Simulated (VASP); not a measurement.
Set up this calculation in VASP 6.6.1, as the native input.

- Task: relaxation of cell and atoms
- Functional: optPBE-vdW
- Potentials or basis: VASP PAW PBE potentials, release 64 (Hf_pv, S)
- Cutoff: 600 eV
- k mesh: 8 × 8 × 5
- Occupations: fermi-dirac, width 0.05 eV
- Spin: no spin polarisation
- Further INCAR settings: ALGO = Normal; EDIFF = 1e-06; IBRION = 2; EDIFFG = -0.005; NSW = 60; ISIF = 3

The structure of HfS2 lies in POSCAR:

```
HfS2
1.0
    3.6396641800      0.0000000000      0.0000000000
   -1.8198320900      3.1520416411      0.0000000000
    0.0000000000      0.0000000000      6.0555624700
Hf S
1 2
Direct
    0.0000000000      0.0000000000      0.0000000000
    0.3333333333      0.6666666667      0.2360479500
    0.6666666667      0.3333333333      0.7639520500
```

The cell is a database's computed one.

The input as run:

INCAR

```
  PREC = Accurate
  ENCUT = 600
  EDIFF = 1E-6
  ISMEAR = -1
  SIGMA = 0.05
  LREAL = False
  LASPH = True
  NELM = 80
  ALGO = Normal
  ISIF = 3
  LWAVE = False
  LCHARG = False
  GGA = OR
  LUSE_VDW = True
  AGGAC = 0.0
  IBRION = 2
  NSW = 60
  EDIFFG = -0.005
```

KPOINTS

```
Automatic mesh
0
Gamma
  8 8 5
```

Potentials or basis: VASP PAW PBE potentials, release 64 (Hf_pv, S).

The run is started by

```bash
$ cat potpaw_PBE.64/Hf_pv/POTCAR potpaw_PBE.64/S/POTCAR > POTCAR
$ mpirun -np 1 vasp_std > vasp.out
```

Results of the run:

| Property | Result |
| --- | --- |
| Relaxed volume | 23.16 Å³/atom |
| Relaxed cell | a = 3.655 Å, b = 3.655 Å, c = 6.006 Å, α = 90.00°, β = 90.00°, γ = 120.00° |
| Space group after relaxing (to 0.05 Å) | P-3m1 (No. 164) |
| Energy gained by relaxing | 4.0 meV/atom |
| Ionic steps | 15 |
| Pressure after relaxing | 0.0 GPa |
| Band gap on the k mesh | 1.19 eV, indirect (least direct gap 1.93 eV) |

Caveat: the PAW data sets were made with another functional, which shifts forces and pressure a little; spin-orbit coupling is left out, which moves the levels of the heavy elements; an odd mesh through Γ misses points on the zone boundary, where band edges often lie.

Wall time 10 min on 1 thread of Intel(R) Xeon(R) 6975P-C (Granite Rapids) (shared host), peak memory 0.48 GiB.
